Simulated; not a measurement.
# InP: the cost of one run

Program: an electronic-structure code. Level of theory: DFT PBEsol, scalar-relativistic, plane waves, PAW. These are calculated values, not measurements.

**1. The structure to begin with**

The structure is hexagonal, space group P6_3mc (No. 186). The conventional cell has a = 4.149 Å, b = 4.149 Å, c = 6.811 Å, α = 90.00°, β = 90.00°, γ = 120.00°. In (site symmetry 3m) is surrounded by 4 P at 2.54 to 2.55 Å. Around P (site symmetry 3m) lie 4 In at 2.54 to 2.55 Å.

Structure file:

```cif
data_structure
_symmetry_space_group_name_H-M 'P6_3mc'
_symmetry_Int_Tables_number 186
_cell_length_a 4.1487
_cell_length_b 4.1487
_cell_length_c 6.8110
_cell_angle_alpha 90.000
_cell_angle_beta 90.000
_cell_angle_gamma 120.000
_cell_volume 101.52
loop_
_atom_site_label
_atom_site_type_symbol
_atom_site_symmetry_multiplicity
_atom_site_Wyckoff_symbol
_atom_site_fract_x
_atom_site_fract_y
_atom_site_fract_z
_atom_site_occupancy
In1 In 2 b 0.66667 0.33333 0.50022 1
P1 P 2 b 0.66667 0.33333 0.87478 1
```

It goes back to an entry of the Materials Project, which need not be the stable form.

It is the result of an earlier relaxation at this level (volume 25.38 Å³/atom; gap on the mesh: 0.63 eV).

**2. Plan of the line**

The energy is mapped over two normal modes frozen in (zone-centre modes of the cell shown).

First coordinate, amplitude of mode 5 (50 cm⁻¹), largest displacement: 7 values from −0.215 Å. Second coordinate, amplitude of mode 6 (161 cm⁻¹), largest displacement: 7 values from −0.164 Å.

Nothing else is relaxed (the cell and all other modes fixed). Energies count from the relaxed high-symmetry cell. Points are written as (first, second).

The modes come from a phonon run on the reference cell, made beforehand.

The patterns, per unit of each coordinate (Å):

```
atom     x1      y1     z1     x2     y2      z2
 In1  0.000   1.000  0.000  0.000  0.000   1.000
 In2  0.000  -1.000  0.000  0.000  0.000  -1.000
  P3  0.000  -0.896  0.000  0.000  0.000   0.260
  P4  0.000   0.896  0.000  0.000  0.000  -0.260
```

**3. Grid point (−0.215 Å, −0.055 Å)**

Input file input.yaml:

```yaml
crystal:
  lattice:
    - [4.1486853876, 0.0, 0.0]
    - [-2.0743426938, 3.592866938, 0.0]
    - [0.0, 0.0, 6.8109862059]
  atoms:
    - { symbol: In, position: [0.6367462711, 0.2734925422, 0.4921933028] }
    - { symbol: In, position: [0.3632537289, 0.7265074578, 0.0082555876] }
    - { symbol: P, position: [0.6934623841, 0.3869247683, 0.872686228] }
    - { symbol: P, position: [0.3065376159, 0.6130752317, 0.3768668816] }
basis:
  ecutwfc: 420
kpoints:
  mp_grid: { grid: [9, 9, 4] }
hamiltonian:
  xc: pbesol
scf:
  occupations: { method: gaussian, width: 0.05 }
output:
  forces: true
  stress: true
  eigenvalues: true
```

Run with:

```
> dft run input.yaml --threads 1 --pin off --max-ram 2048MiB --backend cpu --events-out ev --progress --plain --runs-dir out
```

Q: Estimate wall time and peak memory on 1 thread of Arm Neoverse V1, shared host.

About 21 s, with a peak of 0.43 GiB.
